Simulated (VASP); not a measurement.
## HfOs: single point with PBE

HfOs:

```
Os Hf
1.0
     3.23900    0.00000    0.00000
     0.00000    3.23900    0.00000
     0.00000    0.00000    3.23900
Os Hf
1 1
Direct
  0.50000 0.50000 0.50000
  0.00000 0.00000 0.00000
```

| Property | Result |
| --- | --- |
| Program | VASP 6.6.1 |
| Task | single point |
| Functional | PBE |
| Potentials or basis | VASP PAW PBE potentials, release 64 (Os, Hf_pv) |
| Cutoff | 900 eV |
| k mesh | 17 × 17 × 17 |
| Occupations | fermi-dirac, width 0.1 eV |
| Spin | no spin polarisation |
| Further INCAR settings | ADDGRID = False; ALGO = Normal; EDIFF = 1e-08; NBANDS = 16 |

```yaml
Pressure: 3.5 GPa
Band_gap_on_the_k_mesh: none (metal or under the smearing width)
```

Levels at points of the mesh, in eV from the Fermi level:
```
           k point  band 7  band 8  band 9  band 10  band 11  band 12
(0.00, 0.00, 0.00)   -1.57   -1.57   -1.57     2.53     2.53     6.08
```

Wall time 48 s on 1 thread of Intel(R) Xeon(R) 6975P-C (Granite Rapids), on a shared host, peak memory 0.35 GiB.

The run has no spin-orbit coupling, so splittings on Hf, Os are missing.
